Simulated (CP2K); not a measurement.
ZrN in CP2K: convergence with k mesh

The system is ZrN.

```xyz
2
Lattice="3.2527 0.0000 0.0000 1.6263 2.8169 0.0000 1.6263 0.9390 2.6558" Properties=species:S:1:pos:R:3 pbc="T T T"
Zr    3.1381    1.9042    1.3358
N     0.0352    0.0826    0.0240
```

The cell isn't the ideal one: atoms moved at random, drawn with an rms of 0.15 Å.

```yaml
Program: CP2K 2026.2
Task: single point
Functional: BLYP
Potentials_or_basis: GTH_POTENTIALS Zr GTH-BLYP-q12, N GTH-BLYP-q5; DZVP-MOLOPT-SR-GTH basis
Density_cutoff: 6123 eV
k_mesh: 3 × 3 × 3
Occupations: fermi-dirac, width 0.0259 eV
Spin: no spin polarisation
```

These are the settings of the first run; the series varies k mesh, with any setting tied to it.

Hardware: 1 thread of Arm Neoverse V1, on a shared host.

Task: The values tried are 3 × 3 × 3, 4 × 4 × 4, 5 × 5 × 5, 6 × 6 × 6, 7 × 7 × 7, 8 × 8 × 8, 10 × 10 × 10, 12 × 12 × 12, loosest first. From which on does the pressure stay within 0.1 GPa of the tightest run that finished?

Result: From 10 × 10 × 10 on.

```tsv
k mesh	energy less the tightest run, at zero smearing (meV/atom)	pressure (GPa)	largest force (eV/Å)	SCF cycles	CPU time (s)	peak memory (GiB)
3 × 3 × 3	99.03	12.15	1.717	13	58	0.28
4 × 4 × 4	12.61	10.22	1.558	13	61	0.28
5 × 5 × 5	2.73	10.07	1.520	13	65	0.28
6 × 6 × 6	-12.00	9.86	1.662	13	71	0.29
7 × 7 × 7	8.12	10.21	1.592	13	79	0.29
8 × 8 × 8	9.81	10.22	1.519	13	91	0.3
10 × 10 × 10	3.49	10.09	1.588	13	120	0.33
12 × 12 × 12	0.00	10.04	1.629	13	170	0.37
```

Not settled before the last step: the energy (to 1 meV/atom), the largest force (to 0.005 eV/Å). Meshes of other sizes hit other points, so gaps and Fermi surfaces needn't settle smoothly. The tightest run that finished is the yardstick and may itself not be fully converged.

Caveat, for the tightest run too: the basis of atomic orbitals isn't converged, which shifts pressures, moduli and gaps.
